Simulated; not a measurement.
Calculated gradients around a point defect for AlAs with indium replacing Al

Defect: indium replacing Al, neutral cell, 54 atoms; a supercell of AlAs (zinc blende type, F-43m) built from a structure deposited in the COD, with the ions relaxed around the defect (PBE).

```cif
data_Al26InAs27
_symmetry_space_group_name_H-M 'F-43m'
_symmetry_Int_Tables_number 216
_cell_length_a 16.9824
_cell_length_b 16.9824
_cell_length_c 16.9824
_cell_angle_alpha 90.000
_cell_angle_beta 90.000
_cell_angle_gamma 90.000
loop_
_atom_site_label
_atom_site_type_symbol
_atom_site_symmetry_multiplicity
_atom_site_Wyckoff_symbol
_atom_site_fract_x
_atom_site_fract_y
_atom_site_fract_z
In In 4 a 0.0000 0.0000 0.0000
Al2 Al 48 h 0.1677 0.0002 0.1677
Al5 Al 16 e 0.3334 0.8334 0.1666
Al9 Al 16 e 0.6666 0.6666 0.3334
Al15 Al 24 f 0.5000 0.6667 0.5000
As28 As 16 e 0.0880 0.9120 0.0880
As29 As 24 g 0.2500 0.9164 0.2500
As33 As 48 h 0.5833 0.7500 0.4167
As41 As 16 e 0.4167 0.5833 0.4167
As54 As 4 c 0.7500 0.2500 0.7500
```

One atom of each set is listed; the run and its k-mesh use a cell of 54 atoms with edges of 12.01, 12.01, 12.01 Å.

Level of theory: DFT, PBE, plane waves and PAW, scalar-relativistic, 420 eV cutoff, Γ-centred 2×2×2 k-points, Fermi–Dirac smearing 0.01 eV.

Conventions: |V_zz| ≥ |V_yy| ≥ |V_xx|, η = (V_xx − V_yy)/V_zz, C_Q = eQV_zz/h.

Moments used: Q(115In) = 772.0 mb; Q(75As) = 311.0 mb; Q(27Al) = 146.6 mb.

Task: What gradients do the nuclei at and around the defect feel?

Result: The run is not spin-polarised.

| site | atoms alike | distance (Å) | V_zz (10²¹ V/m²) | η | C_Q (MHz) |
| --- | --- | --- | --- | --- | --- |
| In | 1 | 0.00 | 0.00 | – | 0 |
| As28 | 4 | 2.59 | 3.52 | 0.00 | 26.4 |
| Al2 | 12 | 4.03 | -0.21 | 0.67 | -0.744 |
| As33 | 12 | 4.69 | -0.053 | 0.53 | -0.399 |
| Al15 | 6 | 5.66 | -0.005 | 0.19 | -0.018 |
| As29 | 6 | 6.17 | -1.48 | 0.08 | -11.1 |
| Al9 | 4 | 6.93 | 0.010 | 0.00 | 0.037 |
| Al5 | 4 | 6.93 | -0.015 | 0.00 | -0.053 |
| As54 | 1 | 7.35 | 0.00 | – | 0 |
| As41 | 4 | 7.35 | -0.032 | 0.00 | -0.244 |

In the pure host every site is cubic and has no gradient, so all of these come from the defect and its images; values under about 0.05 can also be noise of the relaxation.

The impurity has 4 As at 2.59 Å.

The defect repeats with the cell of 54 atoms, so it feels its images. As29, Al9, Al5, As54 and As41 lie about as near to a second image as to the first, so V_zz and η there (zeros too) aren't those beside a lone defect. The relaxation keeps the site symmetry -43m of the start, so the impurity can't leave its site; a start off the site could end lower. Without spin–orbit coupling (the program notes it for In) the gradients can shift by some per cent, and by up to a factor of two, as the program warns.

Cost: a run of the calculation behind this (54 atoms in its input) took 89 s of wall time on 4 threads of Arm Neoverse V2, with a peak memory of 5.5 GiB. The command was `dft run input.yaml --threads 4 --pin off --max-ram 8192MiB --backend cpu --events-out ev --progress --plain --runs-dir out`. The machine was shared, so the time is rough. The program was a development build.
